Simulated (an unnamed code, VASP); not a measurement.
Two plane-wave programs on MgO

```
Mg O
1.0
    -1.76558    2.99199    1.88369
     1.76558   -2.99199    1.88369
     1.76558    2.99199   -1.88369
Mg O
1 1
Direct
  0.97164 0.97164 0.00000
  0.69836 0.19836 0.50000
```

Alike in both runs: task single point; functional PBE; k mesh 10 × 10 × 10; occupations gaussian, width 0.02 eV; no spin polarisation.

|  | VASP | unnamed code |
| --- | --- | --- |
| version | VASP 6.6.1 | unnamed code |
| potentials or method | VASP PAW PBE potentials, release 64 (Mg, O) | scalar-relativistic, plane waves, PAW |
| plane-wave cutoff (eV) | 520 | 420 |
| valence electrons in the cell | 8 | 16 |

```tsv
	VASP	unnamed code	unnamed code less VASP
gap on the k mesh at the Fermi level (eV)	0.66	0.69	+0.025
least direct gap on the mesh (eV)	0.66	0.69	+0.025
pressure (GPa)	-15.9	-15.7	+0.17
largest component of the traceless stress (GPa)	4.81	4.88	+0.072
rms of the force components (eV/Å)	0.441	0.435	-0.0053
```

Atom by atom the forces differ by 0.005 eV/Å (rms over components). The two sets of potentials don't hold the same shells in valence.

Caveats: so large a pressure means that the cell lies far from this level's equilibrium, or that cutoff or potentials fall short (VASP).

Cost of the runs:

- unnamed code: 13 s of wall time on 1 thread (processor not recorded), started by `dft run input.yaml --threads 1 --pin off --max-ram 1331MiB --backend cpu --events-out ev --progress --plain --runs-dir out`.

Each time is that of a single run on a shared host, so it is rough. A run may also have computed things that aren't shown. The unnamed code was a development build.
